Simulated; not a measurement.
This run on Ti2SnC needs a look.

Contents of input.yaml:

```yaml
crystal:
  lattice:
    - [3.170173017, 0.0, 0.0]
    - [-1.5850865085, 2.7454503671, 0.0]
    - [0.0, 0.0, 13.6952021]
  atoms:
    - { symbol: Sn, position: [0.6666666667, 0.3333333333, 0.25] }
    - { symbol: Sn, position: [0.3333333333, 0.6666666667, 0.75] }
    - { symbol: Ti, position: [0.6666666667, 0.3333333333, 0.91865634] }
    - { symbol: Ti, position: [0.6666666667, 0.3333333333, 0.58134366] }
    - { symbol: Ti, position: [0.3333333333, 0.6666666667, 0.41865634] }
    - { symbol: Ti, position: [0.3333333333, 0.6666666667, 0.08134366] }
    - { symbol: C, position: [0.0, 0.0, 0.5] }
    - { symbol: C, position: [0.0, 0.0, 0.0] }
hamiltonian:
  xc: pbesol
  pseudopotentials: { kind: paw }
kpoints:
  mp_grid: { grid: [10, 10, 2] }
  band_path:
    path:
      - [[0.0, 0.0, 0.0], [0.5, 0.0, 0.0], [0.3333333333, 0.3333333333, 0.0], [0.0, 0.0, 0.0], [0.0, 0.0, 0.5], [0.5, 0.0, 0.5], [0.3333333333, 0.3333333333, 0.5], [0.0, 0.0, 0.5]]
      - [[0.5, 0.0, 0.5], [0.5, 0.0, 0.0]]
      - [[0.3333333333, 0.3333333333, 0.0], [0.3333333333, 0.3333333333, 0.5]]
    npoints: 10
scf:
  occupations: { method: fixed }
  n_extra_bands: 20
  max_iter: 60
output:
  forces: true
  stress: true
  eigenvalues: true
  fatbands: false
```

Potentials or basis: built-in PAW.

Run with:

```sh
$ dft run input.yaml --threads 4 --pin off --max-ram 11264MiB --backend cpu --events-out ev --progress --plain --runs-dir out
```

Output:

```text
Warning: RAYON_NUM_THREADS=4 ignored (pool sized by the plan → 4); use --threads N
[... 1 line left out ...]
Engine: dft, x86_64-unknown-linux-gnu
Pseudopotentials: kind: paw
Pseudopotential: Sn, paw, valence charge 14, recommended cutoff 420 eV (normal), Sn.paw
Pseudopotential: Ti, paw, valence charge 12, recommended cutoff 420 eV (normal), Ti.paw
Pseudopotential: C, paw, valence charge 4, recommended cutoff 420 eV (normal), C.paw
Functional definition: PBEsol
  exchange = pbesol_x
  correlation = pbesol_c
Crystal: 8 atoms, lattice volume = 119.197 Å³
Basis set: ecut = 420 eV, 2361 PW (Γ), exchange–correlation on 48×48×192 points (8 copies of the dense FFT grid, shifted against one another)
Bands: 62, of which v1, the nominal top of the filled ones, is band 42 counted from 1 (41 counted from 0)
Symmetry: 24 space group operations
Space group: P63/mmc (ITA 194), of the structure as read, at distance tolerance 4.9e-5 Å
k-points: 28 of 200
Non-local potential: Sn, projectors of the file, l = 0: 2, l = 1: 2, l = 2: 2, l = 3: 2
Non-local potential: Ti, projectors of the file, l = 0: 3, l = 1: 2, l = 2: 3, l = 3: 1
Non-local potential: C, projectors of the file, l = 0: 2, l = 1: 2, l = 2: 1
PAW form: soft (Blöchl's): semilocal exchange-correlation on the pseudo side does not see the compensation charge
[... 28 lines left out ...]
  E_band       = -614.669482
  E_kinetic    = 1647.859145
  E_local      = -4677.317217  (includes V_loc(G=0)·N_el)
  E_nonlocal   = 26.665828
  E_hartree    = 2300.580153
  E_xc         = -1246.871264
  E_vxc        = -807.072049  (∫ρ·V_xc dr)
  E_paw        = -12411.256949  (= ΣΔE_a)
  E_vpaw       = -1405.967287  (= ΣTr[D̂ρ^β])
  E_aug_tail   = 0.000477  (compensation charges beyond the density's cutoff)
  E_ewald      = -7935.418634
  E_core_change = 1.169418  (= ΣΔE_core)
  E_smearing   = -0.000000  (= −TS)
  E_closure    = 0.000000  (closes the sum)
  Σ components = -22294.589044   (vs F -22294.589044, Δ=0.00e0)
--- Forces (eV/Å), atoms counted from 1 ---
  atom   1  Sn    -0.00000000    -0.00000000     0.00000000
  atom   2  Sn    -0.00000000     0.00000000     0.00000000
  atom   3  Ti    -0.00000000    -0.00000000    -0.07339124
  atom   4  Ti     0.00000000    -0.00000000     0.07339124
  atom   5  Ti    -0.00000000     0.00000000    -0.07339124
  atom   6  Ti    -0.00000000     0.00000000     0.07339124
  atom   7  C     -0.00000000     0.00000000     0.00000000
  atom   8  C     -0.00000000    -0.00000000     0.00000000
  max |Σ_I F_I| component: 1.20e-16 eV/Å
--- Stress (GPa, compression-positive) ---
       -3.898474       0.000000       0.000000
        0.000000      -3.898474       0.000000
        0.000000       0.000000      -1.834610
  P = ⅓ Tr σ = -3.2105 GPa (-32.105 kbar)
[... 6 lines left out ...]
```

Question: Diagnose the run.

Answer: Self-consistency was reached. The input holds a flaw that was put in on purpose: fixed occupations whatever the gap (scf.occupations = method fixed). The program doesn't stop on it, so the numbers can't be trusted though the run ends normally.

A sound run on the same cell differs in these lines of the main input:
```diff
@@ -27 +27 @@
-  occupations: { method: fixed }
+  occupations: { method: fermi_dirac, width: 0.05 }
@@ -29 +28,0 @@
-  max_iter: 60
@@ -34 +33 @@
-  fatbands: false
+  fatbands: true
```

Run times: of two timed runs behind this (PBEsol band structure; inputs of 8 atoms), the shorter needed 3.6 s of wall time and the longer 4.9 s, on 4 threads of Intel Xeon 6975P-C (Granite Rapids). The hosts were shared, so the times are rough. The program was a development build.
